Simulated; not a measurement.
Crystal: BiSe.

```
CELL_PARAMETERS angstrom
0.00000 3.22627 3.22627
3.22627 0.00000 3.22627
3.22627 3.22627 0.00000
ATOMIC_POSITIONS crystal
Bi 0.00000 0.00000 0.00000
Se 0.50000 0.50000 0.50000
```

Measurements of this composition are mostly on another form, of space group No. 164.

The cell isn't the ideal one: volume scaled by 1.25.

| Quantity | Value |
| --- | --- |
| Program | unnamed code |
| Task | relaxation of cell and atoms |
| Functional | LDA |
| Dispersion | D3(BJ) |
| Potentials or basis | JTH PAW |
| Cutoff | 1800 eV (not typed: the program's choice for these potentials) |
| k mesh | 8 × 8 × 8 |
| Occupations | methfessel-paxton, width 0.1 eV |
| Spin | no spin polarisation |

At the start: volume 33.58 Å³/atom.

Q: How do energy, volume and symmetry change on relaxing?

A: It ends after 7 steps and the volume is 26.27 Å³/atom (-21.8 %); space group Fm-3m (No. 225, to 0.05 Å).

Step by step:
```csv
step,energy change (eV),largest force (eV/Å),volume (Å³)
1,0.0000,0.0000,67.16
2,-0.4963,0.0000,57.81
3,-0.5595,0.0000,49.67
4,-0.5979,0.0000,52.95
5,-0.5987,0.0000,52.58
6,-0.5987,0.0000,52.54
7,-0.5983,0.0000,52.54
```

Final structure:
```
Bi Se
1.0
     0.00000    2.97270    2.97270
     2.97270    0.00000    2.97270
     2.97270    2.97270    0.00000
Bi Se
1 1
Direct
  0.00000 0.00000 0.00000
  0.50000 0.50000 0.50000
```

Caveat: the plane-wave basis is chosen anew once the cell has moved, so the energies of steps on either side of that aren't comparable; the dispersion damping was fitted for another functional or another form of the correction.

The LDA+D3(BJ) cell relaxation behind this (2 atoms in its input) took 66 s of wall time on one thread of Arm Neoverse V1, with a peak memory of 0.74 GiB. Launch command: `dft run input.yaml --threads 1 --pin off --max-ram 2560MiB --backend cpu --events-out ev --progress --plain --runs-dir out`. The host was shared, so the time is rough. The program was a development build.
